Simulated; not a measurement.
# LaAlGe (I4_1md): equation of state

An exercise on one series of results from a longer session: the logs are not shown, and one member is left open.

Method: DFT r²SCAN, scalar-relativistic, plane waves, PAW.

2 further runs of the same task are left out: 2 that didn't finish.

## The starting structure

It takes space group I4_1md (No. 109, tetragonal). The conventional cell has a = 4.380 Å, b = 4.380 Å, c = 14.754 Å, α = 90.00°, β = 90.00°, γ = 90.00°. La (site symmetry 2mm) is surrounded by 6 Ge at 3.29 to 3.33 Å and 6 Al at 3.29 to 3.33 Å. Around Al (site symmetry 2mm) lie 3 Ge at 2.46 to 2.51 Å. Ge (site symmetry 2mm) has 3 Al at 2.46 to 2.51 Å as nearest neighbours.

Coordinates:

```
CELL_PARAMETERS angstrom
-2.18976 2.18976 7.37690
2.18976 -2.18976 7.37690
2.18976 2.18976 -7.37690
ATOMIC_POSITIONS crystal
La 0.74967 0.74967 0.00000
La 0.49967 0.99967 0.50000
Al 0.33283 0.33283 0.00000
Al 0.08283 0.58283 0.50000
Ge 0.16579 0.16579 0.00000
Ge 0.91579 0.41579 0.50000
```

An earlier run at r²SCAN left this cell at 23.582 Å³/atom and -0.04 GPa (10×10×10 mesh).

Volume factors to run: 0.980, 1.020, 0.960, 1.040, 1.070.

The first run:

The input, input.yaml:

```yaml
crystal:
  lattice:
    - [-2.175058684, 2.175058684, 7.3273866275]
    - [2.175058684, -2.175058684, 7.3273866275]
    - [2.175058684, 2.175058684, -7.3273866275]
  atoms:
    - { symbol: La, position: [0.7496735744, 0.7496735744, 0.0] }
    - { symbol: La, position: [0.4996735744, -0.0003264256, 0.5] }
    - { symbol: Al, position: [0.3328330389, 0.3328330389, 0.0] }
    - { symbol: Al, position: [0.0828330389, 0.5828330389, 0.5] }
    - { symbol: Ge, position: [0.1657933867, 0.1657933867, 0.0] }
    - { symbol: Ge, position: [0.9157933867, 0.4157933867, 0.5] }
basis:
  ecutwfc: 500
  ecutrho_ratio: 4
kpoints:
  mp_grid: { grid: [10, 10, 10] }
hamiltonian:
  xc: r2scan
scf:
  occupations: { method: gaussian, width: 0.05 }
output:
  forces: true
  stress: true
  eigenvalues: true
relax:
  f_tol: 0.01
  max_steps: 40
  cell: { stress_tol: 0.1, fix: [volume] }
```

Started as:

```bash
dft run input.yaml --threads 4 --pin off --max-ram 8192MiB --backend cpu --events-out ev --progress --plain --runs-dir out
```

Among the steps run: At 0.980 of the relaxed volume; Volume × 1.020; Volume × 0.960; Volume × 1.040; At 1.070 of the relaxed volume.

One of the session's tables, all rows but one given; the rest of the session is left out.

It belongs to the step «Energy and pressure against volume». 

```
volume (Å³/atom)  energy (meV/atom)  pressure (GPa)
          22.638               9.15            3.29
          23.110               2.11            1.53
          23.582               0.00           -0.04
          24.053               2.27           -1.44
          24.525                  ?               ?
          25.232              23.76           -4.24
```

Estimate the missing values for volume (Å³/atom) = 24.525.

Worked estimate for «energy (meV/atom)». A straight line through the neighbours (24.053, 2.27) and (25.232, 23.76) gives 2.27 + (23.76 − 2.27) × (24.525 − 24.053) / (25.232 − 24.053) = 10.87; a parabola fitted to 3 rows on both sides gives 8.16.

**Answer.** energy (meV/atom): 8.39; pressure (GPa): -2.67. In «energy (meV/atom)» the line misses by +2.48 and the parabola by -0.23.

Wall times with 6 atoms in the input, where recorded: r2SCAN fixed-volume relaxation (5 runs), 47 to 59 s each; r2SCAN single point, 75 s. They ran on 4 threads of Intel Xeon 6975P-C (Granite Rapids). The times give a sense of scale, and aren't a controlled comparison. The hosts were shared, and the program was a development build.
